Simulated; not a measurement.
A plane-wave DFT run (scalar-relativistic PAW potentials unless the input names others): input and command.

```yaml
crystal:
  lattice:
    - [-5.4758851268, -5.4758851268, 5.4758851268]
    - [-5.4758851268, 5.4758851268, -5.4758851268]
    - [5.4758851268, -5.4758851268, -5.4758851268]
  atoms:
    - { symbol: K, position: [0.5, 0.5, 0.5] }
    - { symbol: Rb, position: [0.0, 0.5, 0.5] }
    - { symbol: K, position: [0.5, 0.0, 0.5] }
    - { symbol: Rb, position: [0.0, 0.0, 0.5] }
    - { symbol: Rb, position: [0.5, 0.5, 0.0] }
    - { symbol: K, position: [0.0, 0.5, 0.0] }
    - { symbol: K, position: [0.5, 0.0, 0.0] }
    - { symbol: Rb, position: [0.0, 0.0, 0.0] }
basis:
  ecutwfc: 420
kpoints:
  mp_grid: { grid: [1, 1, 1] }
hamiltonian:
  xc: pbe
scf:
  occupations: { method: gaussian, width: 0.1 }
  max_iter: 50
output:
  forces: true
  eigenvalues: true
  stress: true
```

```bash
dft run input.yaml --threads 1 --pin off --max-ram 2560MiB --backend cpu --events-out ev --progress --plain --runs-dir out
```

Abridged log:
```
Basis set: ecut = 420 eV, 12839 PW (Γ), exchange–correlation on 128×128×128 points (8 copies of the dense FFT grid, shifted against one another)
Bands: 44, of which v1, the nominal top of the filled ones, is band 36 counted from 1 (35 counted from 0)
Symmetry: 12 space group operations
k-points: 1
SCF iter   1: F=—  HF=-19216.983837 eV  |F-HF|=—  |Δ(HF+E_count)|=         —  Δρ=3.01e-3  dr2=2.23e-1  ethr=1.77e-3  ⟨swp⟩=12.0  Hψ=220  notcnv=0
SCF iter   2: F=—  HF=-19216.988602 eV  |F-HF|=—  |Δ(HF+E_count)|=   4.77e-3  Δρ=2.26e-3  dr2=1.44e-1  ethr=3.10e-4  ⟨swp⟩=1.0  Hψ=52  notcnv=0
SCF iter   3: F=—  HF=-19216.992350 eV  |F-HF|=—  |Δ(HF+E_count)|=   3.75e-3  Δρ=9.92e-4  dr2=3.33e-2  ethr=2.00e-4  ⟨swp⟩=2.0  Hψ=47  notcnv=0
SCF iter   4: F=—  HF=-19216.989784 eV  |F-HF|=—  |Δ(HF+E_count)|=   2.57e-3  Δρ=1.87e-4  dr2=1.18e-3  ethr=4.62e-5  ⟨swp⟩=2.0  Hψ=51  notcnv=0
SCF iter   5: F=—  HF=-19216.989695 eV  |F-HF|=—  |Δ(HF+E_count)|=   8.99e-5  Δρ=7.85e-5  dr2=1.68e-4  ethr=1.64e-6  ⟨swp⟩=2.0  Hψ=51  notcnv=0
SCF iter   6: F=—  HF=-19216.989809 eV  |F-HF|=—  |Δ(HF+E_count)|=   1.15e-4  Δρ=4.54e-5  dr2=5.16e-5  ethr=2.33e-7  ⟨swp⟩=2.0  Hψ=51  notcnv=0
SCF iter   7: F=—  HF=-19216.990192 eV  |F-HF|=—  |Δ(HF+E_count)|=   3.82e-4  Δρ=1.99e-5  dr2=9.82e-6  ethr=7.16e-8  ⟨swp⟩=2.0  Hψ=51  notcnv=0
SCF iter   8: F=—  HF=-19216.990192 eV  |F-HF|=—  |Δ(HF+E_count)|=   3.90e-7  Δρ=8.43e-6  dr2=1.25e-6  ethr=1.36e-8  ⟨swp⟩=2.0  Hψ=51  notcnv=0
SCF iter   9: F=—  HF=-19216.990192 eV  |F-HF|=—  |Δ(HF+E_count)|=   1.95e-7  Δρ=3.60e-6  dr2=3.50e-7  ethr=1.73e-9  ⟨swp⟩=3.0  Hψ=80  notcnv=0
SCF iter  10: F=-19216.990192 eV  HF=-19216.990192 eV  |F-HF|=2.32e-8  |Δ(HF+E_count)|=   2.30e-8  Δρ=2.11e-6  dr2=8.62e-8  ethr=1.39e-10  ⟨swp⟩=5.0  Hψ=144  notcnv=0
SCF 1 converged in 10 iterations: F = -19216.990192 eV  dr2 = 8.62e-8
SCF converged after 10 iterations
Free energy (F): -19216.990192 eV
Harris-Foulkes:  -19216.990192 eV  (|F-HF|=2.32e-8)
Internal energy: -19216.760106 eV  (E = F + TS)
E sigma→0 (E₀):  -19216.875149 eV
Entropy (-TS):   -0.230087 eV (-28.761 meV/atom)
Fermi energy:    2.236555 eV
--- Forces (eV/Å), atoms counted from 1 ---
  atom   1  K      0.00000000     0.00000000     0.00000000
  atom   2  Rb     0.00000000     0.00000000     0.00000000
  atom   3  K      0.00000000     0.00000000     0.00000000
  atom   4  Rb     0.00000000     0.00000000     0.00000000
  atom   5  Rb     0.00000000     0.00000000     0.00000000
  atom   6  K      0.00000000     0.00000000     0.00000000
  atom   7  K      0.00000000     0.00000000     0.00000000
  atom   8  Rb     0.00000000     0.00000000     0.00000000
--- Stress (GPa, compression-positive) ---
       -0.096385      -0.021933       0.021933
       -0.021933      -0.096385       0.021933
        0.021933       0.021933      -0.096385
  P = ⅓ Tr σ = -0.0964 GPa (-0.964 kbar)
```

**Question.** Find the fault.

**Answer.** The fault is one k-point for a small cell (kpoints.mp_grid.grid: [6, 6, 6] → [1, 1, 1], the first being the value of the sound run). Setting it back cures it. The run converged all the same, with an energy at zero smearing 451 meV/atom above the reference's, pressure -0.10 GPa, largest force 0.000 eV/Å, gap on the mesh 0.02 eV, so convergence alone doesn't show that an input is right. A reference run on usual settings, whose relaxation ended at this geometry, converged, and the end of its own relaxation has pressure 0.01 GPa, largest force 0.000 eV/Å, no gap on the mesh.

Time: 2.9 s on 1 thread of Intel(R) Xeon(R) Platinum 8488C (Sapphire Rapids), on a shared host, peak memory 0.56 GiB.